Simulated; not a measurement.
# MgSe: reference runs

Reference runs on MgSe: the cell as given.

Everything below comes from runs of the program. Logs are shortened: lines on timing, memory, paths and dates and some standing lists are left out, and cuts for length are marked.

**1. The cell of the first run**

The cell holds a slab with vacuum, 8 atoms: a = 4.221 Å, b = 4.221 Å, c = 26.054 Å, α = 90.00°, β = 90.00°, γ = 120.00°.

**2. Single point, PBE (the (0 0 1) slab of MgSe, cut from the database cell, not relaxed)**

The input, input.yaml:

```yaml
crystal:
  lattice:
    - [4.2214672133, 0.0, 0.0]
    - [-2.1107336066, 3.655897848, 0.0]
    - [0.0, 0.0, 26.0541565064]
  atoms:
    - { symbol: Se, position: [0.33333333, 0.66666666, 0.2878619386] }
    - { symbol: Mg, position: [0.66666667, 0.33333334, 0.3196833396] }
    - { symbol: Se, position: [0.66666667, 0.33333334, 0.4186801792] }
    - { symbol: Mg, position: [0.33333333, 0.66666666, 0.4505015802] }
    - { symbol: Se, position: [0.33333333, 0.66666666, 0.5494984198] }
    - { symbol: Mg, position: [0.66666667, 0.33333334, 0.5813198208] }
    - { symbol: Se, position: [0.66666667, 0.33333334, 0.6803166604] }
    - { symbol: Mg, position: [0.33333333, 0.66666666, 0.7121380614] }
hamiltonian:
  xc: pbe
  pseudopotentials: { kind: paw }
kpoints:
  mp_grid: { grid: [7, 7, 1] }
scf:
  occupations: { method: fermi_dirac, width: 0.05 }
output:
  forces: true
  eigenvalues: true
efield:
  axis: 3
  dipole_correction: true
  ramp_width: 0.04
```

Potentials or basis: built-in PAW.

On the command line:

```sh
$ dft run input.yaml --threads 4 --pin off --max-ram 11264MiB --backend cpu --events-out ev --progress --plain --runs-dir out
```

What it wrote:

```text
Warning: RAYON_NUM_THREADS=4 ignored (pool sized by the plan → 4); use --threads N
Engine: dft, aarch64-unknown-linux-gnu
Pseudopotentials: kind: paw
Pseudopotential: Se, paw, valence charge 16, recommended cutoff 420 eV (normal), Se.paw
Pseudopotential: Mg, paw, valence charge 10, recommended cutoff 420 eV (normal), Mg.paw
Functional definition: PBE
  parameter kappa = 0.804
  parameter beta = 0.06672455060314922
  exchange = pbe_x(kappa = kappa, mu = beta*pi^2/3)
  correlation = pbe_c(beta = beta)
Crystal: 8 atoms, lattice volume = 402.100 Å³
Basis set: ecut = 420 eV, 7797 PW (Γ), exchange–correlation on 60×60×360 points (8 copies of the dense FFT grid, shifted against one another)
Bands: 63, of which v1, the nominal top of the filled ones, is band 52 counted from 1 (51 counted from 0)
Symmetry: 6 space group operations
Space group: P3m1 (ITA 156), of the structure as read, at distance tolerance 7.4e-5 Å
k-points: 8 of 49 (time reversal used)
Non-local potential: Se, projectors of the file, l = 0: 2, l = 1: 2, l = 2: 3, l = 3: 1
Non-local potential: Mg, projectors of the file, l = 0: 3, l = 1: 2, l = 2: 1
PAW form: soft (Blöchl's): semilocal exchange-correlation on the pseudo side does not see the compensation charge
PAW one-centre angular grid: Se, 590 points (default); XC on 64 Gauss nodes
PAW one-centre angular grid: Mg, 110 points (default); XC on 64 Gauss nodes
Initial density: superposition of atomic densities (neutral atoms: chi_scale 0, normalization atom), corrected by the library's trained network
Initial wavefunctions: pseudopotential atomic-orbital guess
Functional: x = pbe(κ = 0.804, μ = 0.2195149727645171), c = pbe(β = 0.06672455060314922)
SCF iter   1: F=—  HF=-29579.442610 eV  |F-HF|=—  |Δ(HF+E_count)|=         —  Δρ=1.44e-3  dr2=3.50e-2  ethr=1.77e-3  p=0.342 e·Å  D=1.54e-1 V/Å  ΔV_dip=-4.01 eV  dr2_dipole=7.18e-3  V_vac-E_F(+/−)=2.75/6.76 eV  ⟨swp⟩=8.6  Hψ=2206  notcnv=0  defer=14
efield: sawtooth ramp at fractional position 0.9800 (placed from the atoms, in the widest stretch of the axis that holds none; the zero of the levels goes with the place), width 0.0400; the density the first Hamiltonian is built on has a dipole p = 0.342 e·Å; the dipole correction subtracts the counter field D = 1.54e-1 V/Å, which shifts the + side's vacuum level by -4.01 eV against the − side's; the planar-averaged density in the ramp window peaks in size at 6.9e-5 e/Å³
preconditioner: auto → LDOS  [metal: Δε(μ)=0.084 eV  Ē_g=8.875 eV  σ=0.050 eV  W_gap=0.39  n_scr=84 (ndim 8)  ℏωp=10.5 eV  f_vac=0.467  D(μ)=6.50/eV (n_scr^D=14)  β→1.0]
SCF iter   2: F=—  HF=-29579.439842 eV  |F-HF|=—  |Δ(HF+E_count)|=   2.77e-3  Δρ=1.07e-3  dr2=2.35e-2  ethr=3.36e-5  p=0.342 e·Å  D=1.54e-1 V/Å  ΔV_dip=-4.00 eV  dr2_dipole=1.58e-2  V_vac-E_F(+/−)=2.77/6.78 eV  ⟨swp⟩=2.5  Hψ=838  notcnv=0  defer=35
SCF iter   3: F=—  HF=-29579.438598 eV  |F-HF|=—  |Δ(HF+E_count)|=   1.24e-3  Δρ=5.08e-4  dr2=4.04e-3  ethr=2.26e-5  p=0.339 e·Å  D=1.53e-1 V/Å  ΔV_dip=-3.98 eV  dr2_dipole=1.33e-4  V_vac-E_F(+/−)=2.80/6.78 eV  ⟨swp⟩=2.0  Hψ=620  notcnv=0  defer=35
SCF iter   4: F=—  HF=-29579.438538 eV  |F-HF|=—  |Δ(HF+E_count)|=   5.95e-5  Δρ=2.37e-4  dr2=1.61e-3  ethr=3.88e-6  p=0.335 e·Å  D=1.51e-1 V/Å  ΔV_dip=-3.93 eV  dr2_dipole=5.50e-5  V_vac-E_F(+/−)=2.83/6.76 eV  ⟨swp⟩=2.0  Hψ=587  notcnv=0  defer=35
SCF iter   5: F=—  HF=-29579.438455 eV  |F-HF|=—  |Δ(HF+E_count)|=   8.36e-5  Δρ=2.28e-4  dr2=8.37e-4  ethr=1.55e-6  p=0.333 e·Å  D=1.50e-1 V/Å  ΔV_dip=-3.91 eV  dr2_dipole=2.84e-4  V_vac-E_F(+/−)=2.86/6.76 eV  ⟨swp⟩=2.0  Hψ=580  notcnv=0  defer=35
SCF iter   6: F=—  HF=-29579.438403 eV  |F-HF|=—  |Δ(HF+E_count)|=   5.19e-5  Δρ=8.90e-5  dr2=1.12e-4  ethr=8.04e-7  p=0.332 e·Å  D=1.49e-1 V/Å  ΔV_dip=-3.89 eV  dr2_dipole=7.86e-7  V_vac-E_F(+/−)=2.87/6.76 eV  ⟨swp⟩=2.0  Hψ=588  notcnv=0  defer=35
SCF iter   7: F=—  HF=-29579.438381 eV  |F-HF|=—  |Δ(HF+E_count)|=   2.18e-5  Δρ=1.69e-5  dr2=4.29e-6  ethr=1.07e-7  p=0.331 e·Å  D=1.49e-1 V/Å  ΔV_dip=-3.88 eV  dr2_dipole=1.11e-7  V_vac-E_F(+/−)=2.88/6.76 eV  ⟨swp⟩=2.0  Hψ=584  notcnv=0  defer=35
SCF iter   8: F=—  HF=-29579.438217 eV  |F-HF|=—  |Δ(HF+E_count)|=   1.64e-4  Δρ=9.26e-6  dr2=1.35e-6  ethr=4.12e-9  p=0.331 e·Å  D=1.49e-1 V/Å  ΔV_dip=-3.88 eV  dr2_dipole=2.10e-7  V_vac-E_F(+/−)=2.88/6.76 eV  ⟨swp⟩=2.6  Hψ=722  notcnv=0  defer=37
SCF iter   9: F=—  HF=-29579.438218 eV  |F-HF|=—  |Δ(HF+E_count)|=   4.81e-7  Δρ=6.21e-6  dr2=2.33e-6  ethr=1.30e-9  p=0.331 e·Å  D=1.49e-1 V/Å  ΔV_dip=-3.88 eV  dr2_dipole=1.33e-6  V_vac-E_F(+/−)=2.88/6.76 eV  ⟨swp⟩=2.0  Hψ=619  notcnv=0  defer=37  recentre
SCF iter  10: F=—  HF=-29579.438218 eV  |F-HF|=—  |Δ(HF+E_count)|=   1.32e-8  Δρ=4.27e-6  dr2=4.03e-7  ethr=1.30e-9  p=0.331 e·Å  D=1.49e-1 V/Å  ΔV_dip=-3.88 eV  dr2_dipole=2.10e-8  V_vac-E_F(+/−)=2.88/6.76 eV  ⟨swp⟩=1.6  Hψ=505  notcnv=0  defer=37
SCF iter  11: F=-29579.438218 eV  HF=-29579.438218 eV  |F-HF|=1.34e-8  |Δ(HF+E_count)|=   6.51e-8  Δρ=1.01e-6  dr2=2.66e-8  ethr=9.62e-11  p=0.331 e·Å  D=1.49e-1 V/Å  ΔV_dip=-3.89 eV  dr2_dipole=2.99e-9  V_vac-E_F(+/−)=2.87/6.76 eV  ⟨swp⟩=15.5  Hψ=2513  notcnv=0
WARN: efield: at this solve's end the planar-averaged density reaches 1.49e-5 e/Å³ inside the ramp window [0.9416, 0.0584] (bound 1e-5 e/Å³); by the running means of the window's planes the mean density over a ramp is at most 1.41e-5 e/Å³, which is held to the bound (the quickstart, § The vacuum guard, A window that rings); the window's nearer edge stands 5.98 Å from this solve's nearest atom along the axis. Its work functions, free energy, forces, stress, dipole, levels and responses can be off, and this figure does not tell by how much. A short vacuum, a low `basis.ecutwfc` or `basis.ecutrho_ratio` and negative occupations (`scf.occupations.method`) can put density there. See the manual's quickstart, § The vacuum guard
SCF 1 converged in 11 iterations: F = -29579.438218 eV  dr2 = 2.66e-8
SCF converged after 11 iterations
Free energy (F): -29579.438218 eV
Harris-Foulkes:  -29579.438218 eV  (|F-HF|=1.34e-8)
Internal energy: -29579.387481 eV  (E = F + TS)
E sigma→0 (E₀):  -29579.412850 eV
Entropy (-TS):   -0.050736 eV (-6.342 meV/atom)
Fermi energy:    0.657515 eV
Dipole field:    D = 0.149168 V/Å  (p = 0.331474 e·Å, saw-weighted, corrected)
Work function:   Φ+ = 2.8727 eV   Φ− = 6.7593 eV
Levels:          The Fermi level and band energies are counted from a zero that moves with the ramp; work functions are not
Vacuum region:   at the solve's end the planar-averaged density reaches 1.49e-5 e/Å³ inside the ramp window [0.9416, 0.0584] (bound 1e-5 e/Å³); by the running means of the window's planes the mean density over a ramp is at most 1.41e-5 e/Å³, which is held to the bound (the quickstart, § The vacuum guard, A window that rings)
--- Per-component energies (eV) ---
  E_band       = -3602.619742
  E_kinetic    = 780.300545
  E_local      = -83231.869651  (includes V_loc(G=0)·N_el)
  E_nonlocal   = -2004.167967
  E_hartree    = 40314.565825
  E_xc         = -534.076342
  E_vxc        = -543.840454  (∫ρ·V_xc dr)
  E_paw        = -8813.459653  (= ΣΔE_a)
  E_vpaw       = 766.335672  (= ΣTr[D̂ρ^β])
  E_aug_tail   = -0.002355  (compensation charges beyond the density's cutoff)
  E_efield     = 0.024723  (sawtooth field / dipole correction)
  E_vefield    = 1.533514  (∫n·V_field dr)
  E_ewald      = 23909.297394
  E_smearing   = -0.050736  (= −TS)
  E_closure    = 0.000000  (closes the sum)
  Σ components = -29579.438218   (vs F -29579.438218, Δ=0.00e0)
--- Forces (eV/Å), atoms counted from 1 ---
  atom   1  Se     0.00000000    -0.00000000     0.10221166
  atom   2  Mg    -0.00000000     0.00000000    -0.47809154
  atom   3  Se     0.00000000    -0.00000000     0.64290026
  atom   4  Mg    -0.00000000    -0.00000000    -0.63936519
  atom   5  Se     0.00000000    -0.00000000     0.61429057
  atom   6  Mg    -0.00000000     0.00000000    -0.69896473
  atom   7  Se     0.00000000    -0.00000000     0.77376465
  atom   8  Mg     0.00000000    -0.00000000    -0.31671714
  max |Σ_I F_I| component: 2.85e-5 eV/Å
--- Band table (eV; the first three rows and the last of 8) ---
  k-point 0: bands = ["-77.0998", "-75.7366", "-74.6869", "-73.7030", "-47.7953", "-47.7953", "-47.7905", "-47.7879", "-47.7879", "-46.6523", "-46.6523", "-46.6472", "-46.6447", "-46.6447", "-45.6163", "-45.6163", "-45.6140", "-45.6105", "-45.6105", "-44.8359", "-44.8359", "-44.8350", "-44.8321", "-44.8321", "-43.9037", "-43.8292", "-43.8292", "-42.5119", "-42.4805", "-42.4805", "-41.4600", "-41.4317", "-41.4317", "-40.4749", "-40.4487", "-40.4487", "-13.6122", "-12.4655", "-11.4226", "-10.3291", "-4.5760", "-3.0969", "-2.4981", "-2.4981", "-1.7608", "-1.3616", "-1.3616", "-0.3164", "-0.3164", "-0.0422", "0.3785", "0.7261", "0.7261", "2.1196", "2.6652", "3.5689", "3.7857", "4.7174", "4.8623", "4.8623", "5.5073", "5.9083", "5.9083"]
  k-point 1: bands = ["-77.0997", "-75.7366", "-74.6869", "-73.7030", "-47.7952", "-47.7952", "-47.7905", "-47.7879", "-47.7879", "-46.6522", "-46.6522", "-46.6472", "-46.6448", "-46.6448", "-45.6163", "-45.6163", "-45.6140", "-45.6105", "-45.6105", "-44.8359", "-44.8359", "-44.8349", "-44.8321", "-44.8321", "-43.9037", "-43.8295", "-43.8293", "-42.5119", "-42.4807", "-42.4806", "-41.4600", "-41.4319", "-41.4318", "-40.4749", "-40.4490", "-40.4488", "-13.5452", "-12.4007", "-11.3581", "-10.2672", "-4.4667", "-3.3827", "-2.8197", "-2.6228", "-2.0920", "-1.5661", "-1.4802", "-0.9649", "-0.4345", "0.1189", "0.3333", "0.4706", "0.6159", "2.6291", "3.2794", "3.7318", "4.3294", "4.4544", "5.1475", "5.2828", "5.3411", "5.7232", "5.8414"]
  k-point 2: bands = ["-77.0997", "-75.7366", "-74.6869", "-73.7030", "-47.7951", "-47.7951", "-47.7905", "-47.7879", "-47.7879", "-46.6521", "-46.6521", "-46.6472", "-46.6448", "-46.6448", "-45.6162", "-45.6162", "-45.6140", "-45.6106", "-45.6105", "-44.8359", "-44.8358", "-44.8349", "-44.8321", "-44.8320", "-43.9037", "-43.8300", "-43.8294", "-42.5118", "-42.4813", "-42.4807", "-41.4599", "-41.4325", "-41.4319", "-40.4748", "-40.4495", "-40.4489", "-13.3856", "-12.2470", "-11.2051", "-10.1211", "-4.4048", "-4.1599", "-3.0712", "-2.8736", "-2.7100", "-1.9233", "-1.7213", "-1.5516", "-0.6746", "-0.6663", "0.3896", "0.5002", "0.7937", "2.6782", "3.4810", "3.9396", "4.3095", "4.8983", "5.0383", "5.3380", "5.7431", "5.8079", "6.0934"]
  k-point 7: bands = ["-77.0997", "-75.7366", "-74.6869", "-73.7030", "-47.7951", "-47.7950", "-47.7905", "-47.7880", "-47.7879", "-46.6521", "-46.6520", "-46.6471", "-46.6448", "-46.6447", "-45.6161", "-45.6160", "-45.6139", "-45.6106", "-45.6105", "-44.8359", "-44.8357", "-44.8349", "-44.8320", "-44.8320", "-43.9036", "-43.8304", "-43.8299", "-42.5118", "-42.4817", "-42.4811", "-41.4599", "-41.4329", "-41.4323", "-40.4748", "-40.4499", "-40.4493", "-13.1915", "-12.0611", "-11.0201", "-9.9451", "-4.7518", "-4.0709", "-3.9739", "-3.0689", "-2.8809", "-2.7648", "-1.9587", "-1.8187", "-1.6715", "-0.8073", "-0.5525", "0.6096", "1.4935", "2.8930", "3.6141", "4.3168", "4.7246", "5.1806", "5.2586", "5.7816", "5.8136", "6.4255", "6.4643"]
```

Run time: 6.3 s. Hardware: 4 threads of Arm Neoverse V1, shared host; peak memory 0.83 GiB.

Results:

```
Free energy                     : -29579.4382 eV
Largest force                   : 0.774 eV/Å
Band gap on the k mesh          : none (metal or under the smearing width)
Work function of the upper face : 2.87 eV
Work function of the lower face : 6.76 eV
Dipole across the slab          : 0.331 e·Å
```

Forces on the atoms (eV/Å):
```
Se   0.000  0.000  0.102
Mg   0.000  0.000 -0.478
Se   0.000  0.000  0.643
Mg   0.000  0.000 -0.639
Se   0.000  0.000  0.614
Mg   0.000  0.000 -0.699
Se   0.000  0.000  0.774
Mg   0.000  0.000 -0.317
```
